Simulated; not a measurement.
## HfS3: experiment and calculation

**What was measured.**

“Insulator-to-superconductor transition in quasi-one-dimensional HfS3 under pressure”, 2021, arxiv:2111.02060 reports, for a bulk crystal of HfS3: band gap 2.45 eV (optical).

How close the calculation comes is told at the end.

All numbers below come from an electronic-structure code, DFT PBE, scalar-relativistic, plane waves, PAW.

Settings: cutoff 420 eV, Γ-centred mesh 6×8×4 on the computed 8-atom cell, Gaussian smearing of 0.02 eV; no spin polarisation.

Relaxed structure:

```xyz
8
Lattice="5.1547 0.0000 0.0075 0.0000 3.6188 0.0000 -1.0859 0.0000 9.8546" Properties=species:S:1:pos:R:3 pbc="T T T"
Hf    3.3212    2.7141    6.3172
Hf    0.7476    0.9047    3.5449
S     1.7997    2.7141    1.9901
S     2.2691    0.9047    7.8720
S     3.3238    0.9047    4.4561
S     0.7450    2.7141    5.4061
S    -0.7896    0.9047    7.8733
S     4.8584    2.7141    1.9889
```

| Property | Result |
| --- | --- |
| Space group | P2_1/m (No. 11) |
| Volume per atom | 22.98 Å³ |
| Formation energy from the elements' standard states (uncorrected) | -1.192 eV/atom |
| Kohn–Sham band gap | 1.13 eV, indirect from (0.203, 0.000, -0.039) to B |
| Orbital (Löwdin) character of the top 1 eV of the valence band | S 3p 81 %, Hf 5d 17 % |
| Orbital (Löwdin) character of the lowest 1 eV of the conduction band | S 3p 48 %, Hf 5d 40 %, unprojected 5 % |
| Electron masses at the edge by direction of the standard setting (m_e; one valley, along these axes only; no spin-orbit coupling) | x: 1.0; y: 0.27; z: 2.3 |
| Hole masses at the edge by direction of the standard setting (m_e; one valley, along these axes only; no spin-orbit coupling) | x: 1.3; y: 0.31; z: 15 |
| Bader charge by site (e) | Hf (2 in the cell) 2.09, S (2 in the cell) -0.49, S (2 in the cell) -1.10, S (2 in the cell) -0.50 |

Spin-orbit coupling is left out, which matters for the bands of heavy elements. The cell holds layers, chains or molecules and no dispersion correction was added, so their binding is poorly described.

A measured band gap of HfS3 is 2.45 eV (optical; “Insulator-to-superconductor transition in quasi-one-dimensional HfS3 under pressure”, 2021, arxiv:2111.02060); the calculated 1.13 eV falls short of it by 1.32 eV. Kohn–Sham gaps of semilocal functionals fall short of measured ones as a rule.

It was relaxed from a Materials Project cell. Löwdin shares on free-atom orbitals overweight diffuse shells in the empty bands.

Wall time of the runs with 8 atoms in the input, where recorded: PBE single point, 2 min; PBE cell relaxation, 2.3 min. They ran on one thread of AMD EPYC 9R45 (Zen 5). Launch command: `dft run input.yaml --threads 1 --pin off --max-ram 2560MiB --backend cpu --events-out ev --progress --plain --runs-dir out`. This isn't a like-for-like benchmark. The hosts were shared, and the program was a development build.
